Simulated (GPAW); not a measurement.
# KF (Carobbiite) (Fm-3m) in GPAW: further runs

One crystal, KF (Carobbiite), is run at these levels: r2SCAN, PBE; tasks: equation of state, band structure.

Program: GPAW 26.7.0. These are calculated values, not measurements. Logs are shortened: lines on timing, memory, paths and dates and some standing lists are left out, and cuts for length are marked. The log counts tension as positive stress, the text compression.

### 1 Starting point

The structure is cubic, space group Fm-3m (No. 225). Conventional cell: a = 5.344 Å, b = 5.344 Å, c = 5.344 Å, α = 90.00°, β = 90.00°, γ = 90.00°. K (site symmetry m-3m) has 6 F at 2.67 Å as nearest neighbours. Around F (site symmetry m-3m) lie 6 K at 2.67 Å.

### 2 Equation of state, r2SCAN

The input, run.py:

```python
from ase import Atoms
from ase.eos import EquationOfState
from ase.io import Trajectory
from ase.units import GPa
from gpaw import GPAW, PW

atoms = Atoms(['K', 'F'],
              cell=[[0.0, 2.67185, 2.67185],
                    [2.67185, 0.0, 2.67185],
                    [2.67185, 2.67185, 0.0]],
              scaled_positions=[[0.0, 0.0, 0.0],
                                [0.5, 0.5, 0.5]],
              pbc=True)

traj = Trajectory('eos.traj', 'w')
volumes, energies = [], []
for x in [0.94, 0.96, 0.98, 1.0, 1.02, 1.04, 1.06]:
    a = atoms.copy()
    a.set_cell(atoms.cell * x**(1 / 3), scale_atoms=True)
    calc = GPAW(mode=PW(800),
                xc='MGGA_X_R2SCAN+MGGA_C_R2SCAN',
                kpts={'size': (9, 9, 9), 'gamma': True},
                occupations={'name': 'fermi-dirac', 'width': 0.05},
                nbands=16,
                convergence={'density': 1e-05, 'energy': 1e-05},
                maxiter=150,
                txt=f'eos-{x:.2f}.txt')
    a.calc = calc
    energies.append(a.get_potential_energy(force_consistent=True))
    volumes.append(a.get_volume())
    p = -a.get_stress()[:3].mean() / GPa
    calc.write(f'eos-{x:.2f}.gpw')
    traj.write(a)
    print(f'{x:.2f} {volumes[-1]:10.4f} A^3 {energies[-1]:14.6f} eV {p:9.3f} GPa', flush=True)

v0, e0, B = EquationOfState(volumes, energies, eos='birchmurnaghan').fit()
print(f'V0 = {v0:.4f} A^3, E0 = {e0:.6f} eV, B0 = {B / GPa:.2f} GPa')
```

Potentials or basis: GPAW PAW data sets (gpaw-data 1.2.1), pw.

Launch:

```sh
$ OMP_NUM_THREADS=1 python run.py
```

The program printed:

```text
__  _  _
 | _ |_)|_||  |
 |__||  | ||/\| - 26.7.0

Input parameters:
  mode=PW(ecut=800.0),
  convergence={'density': 1e-05, 'energy': 1e-05},
  kpts=MonkhorstPack(size=(9, 9, 9), gamma=True),
  maxiter=150,
  nbands=16,
  occupations=Occupations(name='fermi-dirac', width=0.05),
  xc=XC(name='MGGA_X_R2SCAN+MGGA_C_R2SCAN')

Diagonalizing LCAO Hamiltonian
Converting LCAO to pw mode

               F

       K

Atoms  # Å, Bohr magnetons
|   | symbol |        x |        y |        z |    initial magnetic moments |
|---|--------|----------|----------|----------|-----------------------------|
| 0 |      K | 0.000000 | 0.000000 | 0.000000 | ( 0.0000,  0.0000,  0.0000) |
| 1 |      F | 2.617307 | 2.617307 | 2.617307 | ( 0.0000,  0.0000,  0.0000) |

Unit cell  # Å
| periodic |        x |        y |        z |  lengths |    angles |
|----------|----------|----------|----------|----------|-----------|
|      yes | 0.000000 | 2.617307 | 2.617307 | 3.701431 | 60.000000 |
|      yes | 2.617307 | 0.000000 | 2.617307 | 3.701431 | 60.000000 |
|      yes | 2.617307 | 2.617307 | 0.000000 | 3.701431 | 60.000000 |

Number of symmetries: 48
Symmetry operations  # r_c * U_cc + t_c -> r_c
|    | kind |            matrix            |
|----|------|------------------------------|
|  0 |  σ   |  1, 0, 0,  1, 0,-1,  1,-1, 0 |
|  1 |  C2  |  1, 0, 0,  1,-1, 0,  1, 0,-1 |
|  2 |  E   |  1, 0, 0,  0, 1, 0,  0, 0, 1 |
|  3 |  σ   |  1, 0, 0,  0, 0, 1,  0, 1, 0 |
|  4 |  C4  |  1, 0,-1,  1, 0, 0,  1,-1, 0 |
|  5 |  S6  |  1, 0,-1,  1,-1, 0,  1, 0, 0 |
|  6 |  σ   |  1, 0,-1,  0, 1,-1,  0, 0,-1 |
|  7 |  C3  |  1, 0,-1,  0, 0,-1,  0, 1,-1 |
|  8 |  S6  |  1,-1, 0,  1, 0, 0,  1, 0,-1 |
|  9 |  C4  |  1,-1, 0,  1, 0,-1,  1, 0, 0 |
| 10 |  C3  |  1,-1, 0,  0,-1, 1,  0,-1, 0 |
| 11 |  σ   |  1,-1, 0,  0,-1, 0,  0,-1, 1 |
| 12 |  σ   |  0, 1, 0,  1, 0, 0,  0, 0, 1 |
| 13 |  C4  |  0, 1, 0,  0, 1,-1, -1, 1, 0 |
| 14 |  C3  |  0, 1, 0,  0, 0, 1,  1, 0, 0 |
| 15 |  S6  |  0, 1, 0, -1, 1, 0,  0, 1,-1 |
| 16 |  C2  |  0, 1,-1,  1, 0,-1,  0, 0,-1 |
| 17 |  σ   |  0, 1,-1,  0, 1, 0, -1, 1, 0 |
| 18 |  S4  |  0, 1,-1,  0, 0,-1,  1, 0,-1 |
| 19 |  C4  |  0, 1,-1, -1, 1, 0,  0, 1, 0 |
| 20 |  C3  |  0, 0, 1,  1, 0, 0,  0, 1, 0 |
| 21 |  σ   |  0, 0, 1,  0, 1, 0,  1, 0, 0 |
| 22 |  S6  |  0, 0, 1,  0,-1, 1, -1, 0, 1 |
| 23 |  C4  |  0, 0, 1, -1, 0, 1,  0,-1, 1 |
| 24 |  S4  |  0, 0,-1,  1, 0,-1,  0, 1,-1 |
| 25 |  C3  |  0, 0,-1,  0, 1,-1,  1, 0,-1 |
| 26 |  C2  |  0, 0,-1,  0,-1, 0, -1, 0, 0 |
| 27 |  S6  |  0, 0,-1, -1, 0, 0,  0,-1, 0 |
| 28 |  S4  |  0,-1, 1,  1,-1, 0,  0,-1, 0 |
| 29 |  C4  |  0,-1, 1,  0, 0, 1, -1, 0, 1 |
| 30 |  C2  |  0,-1, 1,  0,-1, 0,  1,-1, 0 |
| 31 |  σ   |  0,-1, 1, -1, 0, 1,  0, 0, 1 |
| 32 |  C3  |  0,-1, 0,  1,-1, 0,  0,-1, 1 |
| 33 |  S6  |  0,-1, 0,  0, 0,-1, -1, 0, 0 |
| 34 |  S4  |  0,-1, 0,  0,-1, 1,  1,-1, 0 |
| 35 |  C2  |  0,-1, 0, -1, 0, 0,  0, 0,-1 |
| 36 |  C2  | -1, 1, 0,  0, 1, 0,  0, 1,-1 |
| 37 |  S6  | -1, 1, 0,  0, 1,-1,  0, 1, 0 |
| 38 |  S4  | -1, 1, 0, -1, 0, 1, -1, 0, 0 |
| 39 |  C3  | -1, 1, 0, -1, 0, 0, -1, 0, 1 |
| 40 |  S6  | -1, 0, 1,  0, 0, 1,  0,-1, 1 |
| 41 |  C2  | -1, 0, 1,  0,-1, 1,  0, 0, 1 |
| 42 |  C3  | -1, 0, 1, -1, 1, 0, -1, 0, 0 |
| 43 |  S4  | -1, 0, 1, -1, 0, 0, -1, 1, 0 |
| 44 |  C2  | -1, 0, 0,  0, 0,-1,  0,-1, 0 |
| 45 |  i   | -1, 0, 0,  0,-1, 0,  0, 0,-1 |
| 46 |  σ   | -1, 0, 0, -1, 1, 0, -1, 0, 1 |
| 47 |  C2  | -1, 0, 0, -1, 0, 1, -1, 1, 0 |

BZ-sampling:
  Number of BZ points: 729
  Number of IBZ points: 35

  Monkhorst-Pack size: [9, 9, 9]
  Monkhorst-Pack shift: [0, 0, 0]

K-points  # in reciprocal-cell coordinates
|     |                                coordinates |     weight |
|-----|--------------------------------------------|------------|
|   0 | (  0.00000000,   0.00000000,   0.00000000) | 0.00137174 |
|   1 | (  0.11111111,   0.11111111,   0.00000000) | 0.00823045 |
|   2 | (  0.11111111,   0.11111111,   0.11111111) | 0.01097394 |
|   3 | (  0.22222222,   0.11111111,   0.11111111) | 0.01646091 |
|   4 | (  0.22222222,   0.22222222,   0.00000000) | 0.00823045 |
|   5 | (  0.22222222,   0.22222222,   0.11111111) | 0.03292181 |
|   6 | (  0.22222222,   0.22222222,   0.22222222) | 0.01097394 |
|   7 | (  0.33333333,   0.22222222,   0.11111111) | 0.03292181 |
|   8 | (  0.33333333,   0.22222222,   0.22222222) | 0.03292181 |
|   9 | (  0.33333333,   0.33333333,  -0.33333333) | 0.01646091 |
| ... |                                            |            |
|  34 | (  0.44444444,   0.44444444,   0.44444444) | 0.01097394 |

Plane wave coefficients: 1863
Cutoff: 800.0 eV

Spin-components: 1 (collinear spins)
Bands:           16
Projectors:      10
Spin-degeneracy: 2
Datatype:        complex128

Parallelization:
  kpt:    1
  domain: 1
  band:   1

Density:
  Valence electrons: 16.0
  Components: 1
  Grid points: [25 25 25]
  Charge: 0.0  # |e|

Potential:
  Grid points: [25 25 25]

species:
  K:
    name:    Potassium
    Z:       19.0
    valence: 9
    core:    10
    charge:  0.0  # [|e|]
    compensation charges:
      type: gauss
      rc: 0.35  # [Å]
      lmax: 2
    cutoffs:
      filter: 1.91  # [Å]
      core: 1.27  # [Å]
    projectors
    | kind |    occ | energy [eV] | rcut [Å] |
    |------|--------|-------------|----------|
    |   3s |  2.000 |     -35.338 |    1.122 |
    |   4s |  1.000 |      -2.319 |    1.122 |
    |   3p |  6.000 |     -18.813 |    1.106 |
    |    p |        |       8.398 |    1.106 |
    |    d |        |       0.000 |    0.937 |

    Using partial waves for K as LCAO basis

  F:
    name:    Fluorine
    Z:       9.0
    valence: 7
    core:    2
    charge:  0.0  # [|e|]
    compensation charges:
      type: gauss
      rc: 0.20  # [Å]
      lmax: 2
    cutoffs:
      filter: 1.14  # [Å]
      core: 0.74  # [Å]
    projectors
    | kind |    occ | energy [eV] | rcut [Å] |
    |------|--------|-------------|----------|
    |   2s |  2.000 |     -29.898 |    0.635 |
    |   2p |  5.000 |     -11.110 |    0.635 |
    |    s |        |      -2.687 |    0.635 |
    |    p |        |      16.102 |    0.635 |
    |    d |        |       0.000 |    0.635 |

    Using partial waves for F as LCAO basis

Reference energy: -19096.334004  # eV

eigensolver:
  PPCG
  Converge bands: occupied
  niter=2

density mixing:
  MSR1-Mixer
  Pratt-step length: 0.05
  Maximum mixing coefficient: 0.75
  Old densities: 10
  SVD Regularization: 0.005
  Good broyden scale: 1.0
  Trust region scale: 1.0
  Backstep threshold: 4.0
  History deletion threshold: 6.0
  Fourier metric: weight=20.0, sigma=0.015

occupation numbers:
  Fermi-Dirac:
    width: 0.0500  # eV

poisson solver:
  ecut: 6400.0  # eV

xc functional:
  name: MGGA_X_R2SCAN+MGGA_C_R2SCAN with 2 nearest neighbor stencil

convergence criteria:
- Maximum integral of absolute [dens]ity change: 1e-05 electrons / valence electron
- Maximum [total energy] change in last 3 cyles: 1e-05 eV / valence electron
- Maximum integral of absolute [eigenst]ate change: 4e-08 eV^2 / valence electron
maximum number of iterations: 150

SCF iterations
|iter     | |      energy | eigst |  dens |
|---------|-|-------------|-------|-------|
|iter:   1| |  -22.170093 | +0.31 |       |
|iter:   2| |  -15.465147 | -1.62 | -1.17 |
|iter:   3| |  -20.230117 | +0.49 | -1.18 |
|iter:   4| |  -15.045564 | +0.67 | -0.69 |
|iter:   5| |  -14.849972 | -1.93 | -1.58 |
|iter:   6| |  -14.851569 | -3.08 | -2.17 |
|iter:   7| |  -14.851630 | -4.46 | -2.71 |
|iter:   8| |  -14.851580c| -4.27 | -3.04 |
|iter:   9| |  -14.851579c| -7.01 | -4.03 |
|iter:  10| |  -14.851579c| -7.12 | -4.51 |
|iter:  11| |  -14.851579c| -7.72c| -5.26c|

Converged in 11 steps
Energy contributions relative to reference atoms: (reference = -19096.334004)

Energy contributions:
  Kinetic:           4.266526
  Coulomb:          -2.020864
  Zero:             -0.728563
  External:          0.000000
  Xc:              -16.368678
  Entropy:          -0.000000
  Spinorbit:         0.000000
  ----------------------------
  Free energy:     -14.851579
  Extrapolated:    -14.851579

dipole moment: (-19.087122, -19.087122, -19.087122)  # |e|*Ang

Fermi level: 5.479
Eigenvalues  # (at kpt = [0.000, 0.000, 0.000])
| band index |      eig [eV] | occ [0-2] |
|------------|---------------|-----------|
|          0 |       -27.455 |     2.000 |
|          1 |       -20.402 |     2.000 |
|          2 |        -9.917 |     2.000 |
|          3 |        -9.917 |     2.000 |
|          4 |        -9.917 |     2.000 |
|          5 |        -0.575 |     2.000 |
|          6 |        -0.575 |     2.000 |
|          7 |        -0.575 |     2.000 |
|          8 |         6.603 |     0.000 |
|          9 |        11.026 |     0.000 |
|         10 |        11.026 |     0.000 |
|         11 |        11.026 |     0.000 |
|         12 |        12.903 |     0.000 |
|         13 |        12.903 |     0.000 |
|         14 |        17.007 |     0.000 |
|         15 |        25.711 |     0.000 |

Gap: 7.178 eV
Transition (v -> c):
  (s=0, k=0, n=7, [0.00, 0.00, 0.00]) -> (s=0, k=0, n=8, [0.00, 0.00, 0.00])
No difference between direct/indirect transitions

Stress tensor  # eV/Ang^3
|         x |         y |         z |
|-----------|-----------|-----------|
| -0.005248 |  0.000000 |  0.000000 |
|  0.000000 | -0.005248 |  0.000000 |
|  0.000000 |  0.000000 | -0.005248 |

# Writing to eos-0.94.gpw (mode='')
```

Run time: 6.6 min. Hardware: 1 thread of Arm Neoverse V2, shared host; peak memory 0.62 GiB.

Results:

| Property | Result |
| --- | --- |
| Equilibrium volume | 18.82 Å³/atom (rough: see the caveat) |
| Bulk modulus | 35 GPa (rough) |

Energy against volume, from the lowest point:
| volume (Å³/atom) | energy (meV/atom) |
| --- | --- |
| 17.929 | 4.90 |
| 18.311 | 1.48 |
| 18.692 | 0.00 |
| 19.074 | 0.28 |
| 19.455 | 2.23 |
| 19.837 | 5.48 |
| 20.218 | 10.16 |

Caveat: the PAW data sets were made with another functional, which shifts forces and pressure a little.

### 3 Band structure, PBE

The input, run.py:

```python
from ase import Atoms
from ase.dft.bandgap import bandgap
from ase.io import write
from ase.units import GPa
from gpaw import GPAW, PW

atoms = Atoms(['K', 'F'],
              cell=[[0.0, 2.67185, 2.67185],
                    [2.67185, 0.0, 2.67185],
                    [2.67185, 2.67185, 0.0]],
              scaled_positions=[[0.0, 0.0, 0.0],
                                [0.5, 0.5, 0.5]],
              pbc=True)

calc = GPAW(mode=PW(800),
            xc='PBE',
            kpts={'size': (9, 9, 9), 'gamma': True},
            occupations={'name': 'fermi-dirac', 'width': 0.05},
            nbands=16,
            convergence={'density': 1e-05, 'energy': 1e-05},
            maxiter=150,
            txt='gpaw.txt')
atoms.calc = calc
energy = atoms.get_potential_energy()
forces = atoms.get_forces()
stress = atoms.get_stress()
calc.write('gs.gpw')
write('result.traj', atoms)
print(f'Energy: {energy:.6f} eV')
print('Forces (eV/A):')
print(forces.round(4))
print('Stress (GPa):', (stress / GPa).round(3))
print('Fermi level:', round(calc.get_fermi_level(), 4), 'eV')
print(f'Gap: {bandgap(calc)[0]:.4f} eV, direct: {bandgap(calc, direct=True)[0]:.4f} eV')

path = atoms.cell.bandpath('GXWKGLUWLK,UX', npoints=80, eps=1e-4)
bs_calc = calc.fixed_density(kpts=path, symmetry='off', nbands=26,
                             convergence={'bands': 'CBM+6.0', 'eigenstates': 1e-6}, txt='bands.txt')
bs = bs_calc.band_structure()
bs.write('bs.json')
print(f'Gap on the path: {bandgap(bs_calc)[0]:.4f} eV')
```

Potentials or basis: GPAW PAW data sets (gpaw-data 1.2.1), pw.

Launch:

```sh
$ OMP_NUM_THREADS=1 python run.py
```

Run time: 51 s. Hardware: 1 thread of Arm Neoverse V1, shared host; peak memory 0.29 GiB.

It converged, with:

```yaml
Free_energy: -8.4396 eV
Pressure: 0.6 GPa
Band_gap_on_the_k_mesh: 6.18 eV, direct
Band_gap_along_the_path: 6.18 eV, direct
```

Levels at the corners of the path, in eV from the valence-band top:
| point | band 5 | band 6 | band 7 | band 8 | band 9 | band 10 | band 11 | band 12 |
| --- | --- | --- | --- | --- | --- | --- | --- | --- |
| Γ | -9.38 | 0.00 | 0.00 | 0.00 | 6.18 | 10.65 | 10.65 | 10.65 |
| X | -9.59 | -0.21 | -0.06 | -0.06 | 8.21 | 10.29 | 11.80 | 13.44 |
| W | -9.47 | -0.40 | -0.17 | -0.17 | 9.73 | 9.73 | 11.16 | 13.30 |
| K | -9.53 | -0.34 | -0.20 | -0.20 | 8.95 | 10.71 | 11.04 | 13.44 |
| Γ | -9.38 | 0.00 | 0.00 | 0.00 | 6.18 | 10.65 | 10.65 | 10.65 |
| L | -9.42 | -0.79 | -0.35 | -0.35 | 9.08 | 10.59 | 12.00 | 12.00 |
| U | -9.53 | -0.34 | -0.20 | -0.20 | 8.95 | 10.71 | 11.04 | 13.44 |
| W | -9.47 | -0.40 | -0.17 | -0.17 | 9.73 | 9.73 | 11.16 | 13.30 |
| L | -9.42 | -0.79 | -0.35 | -0.35 | 9.08 | 10.59 | 12.00 | 12.00 |
| K | -9.53 | -0.34 | -0.20 | -0.20 | 8.95 | 10.71 | 11.04 | 13.44 |
| U | -9.53 | -0.34 | -0.20 | -0.20 | 8.95 | 10.71 | 11.04 | 13.44 |
| X | -9.59 | -0.21 | -0.06 | -0.06 | 8.21 | 10.29 | 11.80 | 13.44 |

As with any semilocal functional, this PBE gap is likely too small.
